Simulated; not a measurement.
A plane-wave DFT run (scalar-relativistic PAW potentials unless the input names others): input and command.

```yaml
crystal:
  lattice:
    - [0.0, 1.997252338, 2.0971149549]
    - [1.997252338, 0.0, 2.0971149549]
    - [1.997252338, 1.997252338, 0.0]
  atoms:
    - { symbol: Ti, position: [0.0, 0.0, 0.0] }
basis:
  ecutwfc: 500
kpoints:
  mp_grid: { grid: [22, 22, 22] }
hamiltonian:
  xc: r2scan
scf:
  occupations: { method: gaussian, width: 0.15 }
  convergence: { dr2_threshold: 1.0e-20 }
  max_iter: 80
output:
  forces: true
  eigenvalues: true
  stress: true
```

```bash
dft run input.yaml --threads 1 --pin off --max-ram 2560MiB --backend cpu --events-out ev --progress --plain --runs-dir out
```

Abridged log:
```
Pseudopotentials: kind: paw
Pseudopotential: Ti, paw, valence charge 12, recommended cutoff 500 eV (meta_gga)
Functional definition: r2SCAN
Crystal: 1 atom, lattice volume = 16.731 Å³
Basis set: ecut = 500 eV, 427 PW (Γ), exchange–correlation on 96×96×96 points (64 copies of the dense FFT grid, shifted against one another)
Bands: 10, of which v1, the nominal top of the filled ones, is band 6 counted from 1 (5 counted from 0)
Symmetry: 16 space group operations
Space group: I4/mmm (ITA 139), of the structure as read, at distance tolerance 2.6e-5 Å
k-points: 834 of 10648
Initial density: superposition of atomic densities (neutral atoms: chi_scale 0, normalization atom), corrected by the library's trained network
Initial wavefunctions: pseudopotential atomic-orbital guess
Functional: x = r2scan, c = r2scan; τ floored in thin density (d = 2e-4 eV/Å³)
SCF iter   1: F=—  HF=-2504.272649 eV  |F-HF|=—  |Δ(HF+E_count)|=         —  Δρ=1.50e-2  dr2=3.40e-2  dr2_τ=9.00e-3  ethr=1.77e-3  ⟨swp⟩=4.5  Hψ=44457  notcnv=0
SCF iter   2: F=—  HF=-2504.296105 eV  |F-HF|=—  |Δ(HF+E_count)|=   2.35e-2  Δρ=4.63e-3  dr2=2.21e-3  dr2_τ=7.51e-4  ethr=2.83e-4  ⟨swp⟩=2.9  Hψ=22658  notcnv=0  defer=9
SCF iter   3: F=—  HF=-2504.295849 eV  |F-HF|=—  |Δ(HF+E_count)|=   2.56e-4  Δρ=1.78e-3  dr2=1.75e-4  dr2_τ=6.81e-5  ethr=1.84e-5  ⟨swp⟩=2.9  Hψ=13690  notcnv=0  defer=9
SCF iter   4: F=—  HF=-2504.296296 eV  |F-HF|=—  |Δ(HF+E_count)|=   4.47e-4  Δρ=1.55e-4  dr2=1.81e-6  dr2_τ=4.36e-7  ethr=1.46e-6  ⟨swp⟩=2.0  Hψ=13308  notcnv=0  defer=9
SCF iter   5: F=—  HF=-2504.296302 eV  |F-HF|=—  |Δ(HF+E_count)|=   5.93e-6  Δρ=3.16e-5  dr2=8.46e-8  dr2_τ=9.09e-9  ethr=1.51e-8  ⟨swp⟩=2.4  Hψ=12697  notcnv=0  defer=9
SCF iter   6: F=—  HF=-2504.296302 eV  |F-HF|=—  |Δ(HF+E_count)|=   1.55e-7  Δρ=3.97e-6  dr2=1.08e-9  dr2_τ=2.37e-10  ethr=7.05e-10  ⟨swp⟩=2.0  Hψ=13425  notcnv=0  defer=9
SCF iter   7: F=—  HF=-2504.296302 eV  |F-HF|=—  |Δ(HF+E_count)|=   3.34e-9  Δρ=9.92e-7  dr2=1.28e-10  dr2_τ=5.45e-12  ethr=8.97e-12  ⟨swp⟩=3.0  Hψ=13663  notcnv=0  defer=9
SCF iter   8: F=—  HF=-2504.296302 eV  |F-HF|=—  |Δ(HF+E_count)|=  9.46e-11  Δρ=1.37e-7  dr2=2.91e-12  dr2_τ=1.07e-13  ethr=1.07e-12  ⟨swp⟩=3.0  Hψ=13629  notcnv=0  defer=9
SCF iter   9: F=—  HF=-2504.296302 eV  |F-HF|=—  |Δ(HF+E_count)|=  9.09e-13  Δρ=1.72e-8  dr2=4.10e-14  dr2_τ=2.13e-15  ethr=2.42e-14 (applied; sched 1.00e-12)  ⟨swp⟩=2.3  Hψ=13007  notcnv=0  defer=9
SCF iter  10: F=—  HF=-2504.296302 eV  |F-HF|=—  |Δ(HF+E_count)|=    0.00e0  Δρ=2.17e-9  dr2=7.19e-16  dr2_τ=1.63e-17  ethr=3.42e-16 (applied; sched 1.00e-12)  ⟨swp⟩=2.2  Hψ=13274  notcnv=0  defer=9
SCF iter  11: F=—  HF=-2504.296302 eV  |F-HF|=—  |Δ(HF+E_count)|=  9.09e-13  Δρ=1.31e-10  dr2=2.42e-18  dr2_τ=9.33e-20  ethr=5.99e-18 (applied; sched 1.00e-12)  ⟨swp⟩=2.8  Hψ=13548  notcnv=0  defer=9
SCF iter  12: F=—  HF=-2504.296302 eV  |F-HF|=—  |Δ(HF+E_count)|=  9.09e-13  Δρ=1.10e-11  dr2=2.11e-20  dr2_τ=1.25e-21  ethr=9.19e-19 (applied; sched 1.00e-12)  ⟨swp⟩=1.0  Hψ=8331  notcnv=0  defer=9
SCF iter  13: F=-2504.296302 eV  HF=-2504.296302 eV  |F-HF|=0.00e0  |Δ(HF+E_count)|=    0.00e0  Δρ=4.84e-12  dr2=3.41e-21  dr2_τ=1.80e-22  ethr=1.00e-12  ⟨swp⟩=1.0  Hψ=11793  notcnv=0
SCF 1 converged in 13 iterations: F = -2504.296302 eV  dr2 = 3.41e-21
SCF converged after 13 iterations
Free energy (F): -2504.296302 eV
Harris-Foulkes:  -2504.296302 eV  (|F-HF|=0.00e0)
Internal energy: -2504.278799 eV  (E = F + TS)
E sigma→0 (E₀):  -2504.287550 eV
Entropy (-TS):   -0.017503 eV (-17.503 meV/atom)
Fermi energy:    13.844225 eV
--- Forces (eV/Å), atoms counted from 1 ---
  atom   1  Ti     0.00000000     0.00000000     0.00000000
--- Stress (GPa, compression-positive) ---
        4.864823       0.000000       0.000000
        0.000000       4.864823       0.000000
        0.000000       0.000000       3.344490
  P = ⅓ Tr σ = 4.3580 GPa (43.580 kbar)
```

One setting here is needlessly strict: a threshold far tighter than needed (scf.convergence.dr2_threshold: not typed → 1e-20). It leaves the result as it was and can only cost iterations: the run converged in 13 SCF iterations (reference: 6) with an energy at zero smearing within 0.01 meV/atom of the reference's, pressure 4.36 GPa, largest force 0.000 eV/Å, no gap on the mesh. A reference run from the same start on usual settings converged with pressure 4.36 GPa, largest force 0.000 eV/Å, no gap on the mesh.

It took 20 s on 1 thread of Arm Neoverse V2, on a shared host, peak memory 0.5 GiB.